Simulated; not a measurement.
BaC2:

```
Ba C
1.0
     2.61882    1.51197    2.48595
    -2.61882    1.51197    2.48595
     0.00000   -3.02395    2.48595
Ba C
1 2
Direct
  0.00000 0.00000 0.00000
  0.41506 0.41506 0.41506
  0.58494 0.58494 0.58494
```

The cell comes from a database or a generator and needn't be the stable form of this composition.

Base run:

| Quantity | Value |
| --- | --- |
| Program | unnamed code |
| Functional | HSE06 form with a typed share of exact exchange |
| Potentials or basis | built-in PAW |
| Cutoff | 420 eV (not typed: the program's choice for these potentials) |
| k mesh | 4 × 4 × 4 |
| Occupations | fermi-dirac, width 0.05 eV |
| Spin | no spin polarisation |

Its results: band gap on the k mesh 1.95 eV, indirect (least direct gap 2.58 eV); pressure -1.7 GPa; largest force 0.612 eV/Å.

**Question.** The run is repeated on the same cell with these changes: screening (1/å) from 0.6 to 0.4. What comes out?

**Answer.** Band gap on the k mesh 2.23 eV, indirect (least direct gap 2.81 eV); pressure -1.9 GPa; largest force 0.792 eV/Å.

Caveats: spin-orbit coupling is left out, which moves the levels of the heavy elements; the PAW data sets come from PBE, with cores solved anew for the run's functional, which leaves a small shift of forces and pressure; the thresholds are loose for stress.

A k mesh can miss the band edges.

Two timed runs behind this (inputs of 3 atoms) took 18 s of wall time each, on 2 threads of Intel Xeon at 2.7 GHz. Launch command: `dft run input.yaml --threads 2 --pin off --max-ram 5632MiB --backend cpu --events-out ev --progress --plain --runs-dir out`. The hosts were shared, and the program was a development build.
